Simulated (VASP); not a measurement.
VSe:

```
Se V
1.0
     3.58200    0.00000    0.00000
    -1.79100    3.10210    0.00000
     0.00000    0.00000    5.99200
Se V
2 2
Direct
  0.66667 0.33333 0.75000
  0.33333 0.66667 0.25000
  0.00000 0.00000 0.50000
  0.00000 0.00000 0.00000
```

* Program: VASP 6.6.1
* Task: single point
* Functional: PBE
* Potentials or basis: VASP PAW PBE potentials, release 64 (Se, V_sv)
* Cutoff: 520 eV
* k mesh: 9 × 9 × 5
* Occupations: fermi-dirac, width 0.05 eV
* Spin: collinear spin, ferromagnetic start
* Starting moments: [0.0, 0.0, 2.0, 2.0] μB

On this cell: pressure 5.8 GPa; largest force under 0.003 eV/Å; net moment 4.22 μB per cell; site moments Se -0.04; V +1.90 μB; band gap on the k mesh none (metal or under the smearing width).

The same run follows on a disturbed copy (atoms moved at random, drawn with an rms of 0.05 Å):

```
Se V
1.0
     3.58200    0.00000    0.00000
    -1.79100    3.10210    0.00000
     0.00000    0.00000    5.99200
Se V
2 2
Direct
  0.65449 0.31789 0.75129
  0.33110 0.67205 0.24619
  0.98784 0.99731 0.51110
  0.00254 0.99555 0.00109
```

Problem. What does the disturbed cell give?

Solution. The energy (extrapolated to zero smearing) moves by +7.8 meV/atom; pressure 6.1 GPa; largest force 0.451 eV/Å; net moment 4.21 μB per cell; site moments Se -0.04; V +1.92, +1.88 μB; band gap on the k mesh none (metal or under the smearing width).

Forces in eV/Å, atoms in the order of the input:
```
Se   0.018  0.378  0.015
Se   0.097 -0.275  0.345
V    0.166 -0.105 -0.312
V   -0.281  0.002 -0.048
```

Stress tensor (GPa, compression positive):
```
 8.58 -0.18 -0.12
-0.18  6.23 -0.06
-0.12 -0.06  3.38
```

Of two timed runs behind this (PBE single point; inputs of 4 atoms), the shorter took 2.2 min of wall time and the longer 14 min, on one MPI rank of Intel Xeon Platinum 8488C (Sapphire Rapids). Launch command: `mpirun -np 1 vasp_std > vasp.out`. The hosts were shared with other jobs.
